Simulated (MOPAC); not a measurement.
# How the settings of MOPAC move a run on N

Simulated with MOPAC 23.2.5. This is a test of settings. The cell began as a database structure and was relaxed with r2SCAN+rVV10 in plane waves (unnamed code). All runs are without spin polarisation.

Space group P6_3/mmc (No. 194), hexagonal; a = 3.580 Å, c = 7.642 Å in the conventional setting, 21.21 Å³ an atom. Around N lie 1 N at 1.09 Å.

The base run uses PM7 on a cluster of 72 atoms.

```
PM7 1SCF GRADIENTS AUX(PRECISION=6) THREADS=1
crystal as a cluster of 3x3x2 conventional cells

N -0.000000 1 2.067157 1 2.457288 1
N -0.000000 1 2.067157 1 1.363469 1
N 1.790210 1 1.033578 1 6.278045 1
N 1.790210 1 1.033578 1 5.184226 1
N -0.000000 1 2.067157 1 10.098802 1
N -0.000000 1 2.067157 1 9.004983 1
N 1.790210 1 1.033578 1 13.919559 1
N 1.790210 1 1.033578 1 12.825740 1
N -1.790210 1 5.167891 1 2.457288 1
N -1.790210 1 5.167891 1 1.363469 1
N -0.000000 1 4.134313 1 6.278045 1
N -0.000000 1 4.134313 1 5.184226 1
N -1.790210 1 5.167891 1 10.098802 1
N -1.790210 1 5.167891 1 9.004983 1
N -0.000000 1 4.134313 1 13.919559 1
N -0.000000 1 4.134313 1 12.825740 1
N -3.580420 1 8.268626 1 2.457288 1
N -3.580420 1 8.268626 1 1.363469 1
N -1.790210 1 7.235048 1 6.278045 1
N -1.790210 1 7.235048 1 5.184226 1
N -3.580420 1 8.268626 1 10.098802 1
N -3.580420 1 8.268626 1 9.004983 1
N -1.790210 1 7.235048 1 13.919559 1
[... 35 lines left out ...]
N 7.160840 1 4.134313 1 6.278045 1
N 7.160840 1 4.134313 1 5.184226 1
N 5.370630 1 5.167891 1 10.098802 1
N 5.370630 1 5.167891 1 9.004983 1
N 7.160840 1 4.134313 1 13.919559 1
N 7.160840 1 4.134313 1 12.825740 1
N 3.580420 1 8.268626 1 2.457288 1
N 3.580420 1 8.268626 1 1.363469 1
N 5.370630 1 7.235048 1 6.278045 1
N 5.370630 1 7.235048 1 5.184226 1
N 3.580420 1 8.268626 1 10.098802 1
N 3.580420 1 8.268626 1 9.004983 1
N 5.370630 1 7.235048 1 13.919559 1
N 5.370630 1 7.235048 1 12.825740 1
Tv 10.741261 1 0.000000 1 0.000000 1
Tv -5.370630 1 9.302205 1 0.000000 1
Tv 0.000000 1 0.000000 1 15.283028 1
```

Command: `mopac run.mop`. It took 1.3 s on 1 thread of Arm Neoverse V2, with other jobs on the host, peak memory 0.026 GiB.

It converged with a gap of 13.33 eV. MOPAC's gap is a Hartree-Fock orbital gap, usually far wider than a measured one, and its energy is the heat of formation.

Each further run moved one setting: method (Hamiltonian); CUTOFP (reach of the lattice sums in Å); cluster (size of the cluster in conventional cells). Changes are from the base run, which isn't itself converged in every setting; energies of another Hamiltonian, functional, basis or charge aren't compared.

```json
{"setting": "method = RM1", "how it ended": "converged", "gap change (eV)": "0.21", "energy change (meV/atom)": "–", "time (s)": "1.3"}
{"setting": "method = PM6-D3H4", "how it ended": "converged", "gap change (eV)": "-0.73", "energy change (meV/atom)": "–", "time (s)": "1.4"}
{"setting": "method = AM1", "how it ended": "converged", "gap change (eV)": "1.85", "energy change (meV/atom)": "–", "time (s)": "1.3"}
{"setting": "CUTOFP = 10", "how it ended": "converged", "gap change (eV)": "0.00", "energy change (meV/atom)": "0.0", "time (s)": "0.34"}
{"setting": "method = PM8 (poor on purpose)", "how it ended": "refused", "gap change (eV)": "–", "energy change (meV/atom)": "–", "time (s)": "0.04"}
{"setting": "cluster = 1x1x1 (poor on purpose)", "how it ended": "refused", "gap change (eV)": "–", "energy change (meV/atom)": "–", "time (s)": "0.04"}
```

CUTOFP = 10 changes nothing that matters here. With method = PM8 nothing was computed: the Hamiltonian has no parameters for an element here. With cluster = 1x1x1 nothing was computed: the program stopped at its input check.

The end of the log, shortened, for method = PM8:

```
          CARTESIAN COORDINATES
    NO.       ATOM           X           Y           Z
 DATA ARE NOT AVAILABLE FOR ELEMENT NO.  7
          SOME ELEMENTS HAVE BEEN SPECIFIED FOR WHICH
          NO PARAMETERS ARE AVAILABLE.  CALCULATION STOPPED.
          Parameters for some elements are missing
           Empirical Formula: N72  =    72 atoms
 *     Error and normal termination messages reported in this calculation     *
 * Parameters for some elements are missing                                   *
 * JOB ENDED NORMALLY                                                         *
 TOTAL JOB TIME:             0.00 SECONDS
 == MOPAC DONE ==
```
